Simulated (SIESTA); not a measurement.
Crystal: VAs2.

```
As V
1.0
     4.52005   -1.64324    0.00000
     4.52005    1.64324    0.00000
    -3.73222    0.00000    6.47566
As V
4 2
Direct
  0.85242 0.85242 0.46517
  0.14758 0.14758 0.53483
  0.40409 0.40409 0.10453
  0.59591 0.59591 0.89547
  0.15463 0.15463 0.19460
  0.84537 0.84537 0.80540
```

The cell comes from a database or a generator and needn't be the stable form of this composition.

| Item | Value |
| --- | --- |
| Program | SIESTA 5.4.2 |
| Task | single point |
| Functional | PBEsol |
| Potentials or basis | PseudoDojo 0.4 standard (PBEsol files) |
| Basis | DZP (energy shift 0.003 Ry; two zetas on semicore shells) |
| Grid cutoff | 800 Ry |
| Energy shift | 0.003 Ry |
| k mesh | 9 × 9 × 4 |
| Occupations | fermi-dirac, width 0.05 eV |
| Spin | collinear spin, ferromagnetic start |
| Starting moments | [0.0, 0.0, 0.0, 0.0, 2.0, 2.0] μB |

On this cell: pressure -0.9 GPa; largest force 0.294 eV/Å; net moment 0.00 μB per cell; band gap on the k mesh none (metal or under the smearing width).

The same run follows on a disturbed copy (atoms moved at random, drawn with an rms of 0.05 Å):

```
As V
1.0
     4.52005   -1.64324    0.00000
     4.52005    1.64324    0.00000
    -3.73222    0.00000    6.47566
As V
4 2
Direct
  0.82545 0.85776 0.46164
  0.16130 0.15014 0.53303
  0.40885 0.39065 0.11339
  0.59863 0.58491 0.89192
  0.14253 0.17416 0.19504
  0.82373 0.85913 0.80314
```

Problem. What changes?

Solution. The energy (extrapolated to zero smearing) moves by +49.7 meV/atom; pressure 0.3 GPa; largest force 2.027 eV/Å; net moment 0.00 μB per cell; band gap on the k mesh none (metal or under the smearing width).

Forces on the atoms (eV/Å):
```
As   1.941 -0.252  0.328
As  -1.929  0.622 -0.039
As   0.804  0.401 -0.301
As   0.212  0.501 -0.201
V   -1.171 -0.464 -0.690
V    0.144 -0.809  0.903
```

Stress tensor (GPa, compression positive):
```
 1.69 -0.68  0.14
-0.68 -0.73 -0.54
 0.14 -0.54  0.07
```

Caveats: the basis of atomic orbitals isn't converged, which shifts pressures, moduli and gaps.

Time and hardware: of two timed runs behind this (PBEsol single point; inputs of 6 atoms), the shorter took 12 min of wall time and the longer 16 min, on one thread of Arm Neoverse V1. Launch command of the longer: `siesta < VAs2.fdf > VAs2.out 2>&1`. The hosts were shared with other jobs.
